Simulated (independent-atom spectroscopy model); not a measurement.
Simulated survey. Each area is atoms × Dirac-Hartree-Slater cross section × dipole angular factor (unpolarised light) × TPP-2M mean free path, with flat transmission and tabulated elemental binding energies, so there are no chemical shifts. The TPP-2M gap parameter is set to 0, which shortens the paths if the solid is an insulator. At this photon energy non-dipole terms are ignored and TPP-2M is extrapolated. Listed are full shells bound by more than 14 eV, with kinetic energy above 150 eV and area above 1 % of the strongest (a doublet is listed only if both partners pass the cuts on binding and kinetic energy, and then whole if its stronger partner passes 1 %); Auger lines and the 2s levels of N, O and F are left out, and shallow levels are bands in real solids. Conditions: photon energy 5414.7 eV, 90° between source and analyser; density 2.248 g/cm³.

Q: Which composition gives this spectrum?

```csv
binding energy (eV),relative intensity
22.3,1.4
88.6,7.2
115.1,4.9
217.6,6.1
236.3,3.3
304.5,3.6
928.8,14.0
948.3,10.2
1242.0,24.4
1303.0,100.0
1337.0,13.0
1511.0,11.9
```

In this model the signal per atom, relative to the largest, is 1.00 for the peak at 1242.0, 0.342 for the peak at 1303.0.

A. Pr₂Mg
B. PrMg₁₂
C. PrMg₂
D. PrMg

A: B. Assignments: 22.3 Pr 5p, 88.6 Mg 2s, 115.1 Pr 4d, 217.6 Pr 4p3/2, 236.3 Pr 4p1/2, 304.5 Pr 4s, 928.8 Pr 3d5/2, 948.3 Pr 3d3/2, 1242.0 Pr 3p3/2, 1303.0 Mg 1s, 1337.0 Pr 3p1/2, 1511.0 Pr 3s. Intensity over signal per atom gives Pr 24.4/1.00 ≈ 24, Mg 100.0/0.342 ≈ 290, in the ratio 1 : 12.
